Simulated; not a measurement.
Straining SiS$_{2}$

Computed with an electronic-structure code, DFT PBEsol, scalar-relativistic, plane waves, PAW. Settings: 420 eV cutoff, 4×4×4 k-mesh, Gaussian smearing of 0.02 eV, no spin polarisation.

The relaxed crystal:

```yaml
crystal:
  lattice:
    - [5.50005, 0.00000, 0.00000]
    - [0.00000, 5.50005, 0.00000]
    - [0.00000, 0.00000, 8.60839]
  atoms:
    - { symbol: Si, position: [0.00000, 0.00000, 0.00000] }
    - { symbol: Si, position: [0.00000, 0.50000, 0.25000] }
    - { symbol: Si, position: [0.50000, 0.50000, 0.50000] }
    - { symbol: Si, position: [0.50000, 0.00000, 0.75000] }
    - { symbol: S, position: [0.22529, 0.25000, 0.12500] }
    - { symbol: S, position: [0.75000, 0.27471, 0.37500] }
    - { symbol: S, position: [0.77471, 0.75000, 0.12500] }
    - { symbol: S, position: [0.25000, 0.72529, 0.37500] }
    - { symbol: S, position: [0.72529, 0.75000, 0.62500] }
    - { symbol: S, position: [0.25000, 0.77471, 0.87500] }
    - { symbol: S, position: [0.27471, 0.25000, 0.62500] }
    - { symbol: S, position: [0.75000, 0.22529, 0.87500] }
```

Deformation: biaxial strain in the a-b plane, with the length and tilt of c and the atoms relaxed, all within the symmetry that the strain leaves. Energies are extrapolated to zero smearing. Gaps are Kohn–Sham gaps over the whole zone.

| strain (%) | ΔE (meV/atom) | a (Å) | b (Å) | c (Å) | gap (eV) |
| --- | --- | --- | --- | --- | --- |
| -4.5 | 5.9 | 5.253 | 5.253 | 9.052 | 2.61 |
| -3.0 | 2.7 | 5.335 | 5.335 | 8.902 | 2.69 |
| -1.5 | 0.7 | 5.418 | 5.418 | 8.753 | 2.79 |
| +0.0 | 0.0 | 5.500 | 5.500 | 8.608 | 2.90 |
| +1.5 | 0.7 | 5.583 | 5.583 | 8.472 | 3.01 |
| +3.0 | 2.7 | 5.665 | 5.665 | 8.339 | 3.12 |
| +4.5 | 6.2 | 5.748 | 5.748 | 8.217 | 3.22 |

Task: What stiffness (1/V) d²E/dε² at zero strain does a cubic fit over all points give?

Result: A cubic fit gives (1/V) d²E/dε² = 44 GPa at zero strain (twice the biaxial modulus).

Task: How does the free axis c answer a small strain?

Result: Between the innermost points its strain is -1.09 times the applied one.

Task: How fast does the gap move with strain on either side?

Result: 71 meV per percent on the compressed side and 75 meV per percent on the stretched side.

Time and hardware: 14 of the runs behind this (inputs of 12 atoms) took 9 s to 1.9 min of wall time each (median 72 s), on one thread of Arm Neoverse V2 or Intel Xeon Platinum 8488C (Sapphire Rapids). For example: PBEsol single point, 9 s; PBEsol cell relaxation (6 runs), 59 to 75 s each. Launch command: `dft run input.yaml --threads 1 --pin off --max-ram 2560MiB --backend cpu --events-out ev --progress --plain --runs-dir out`. This isn't a like-for-like benchmark. The hosts were shared with other jobs. The program was a development build.
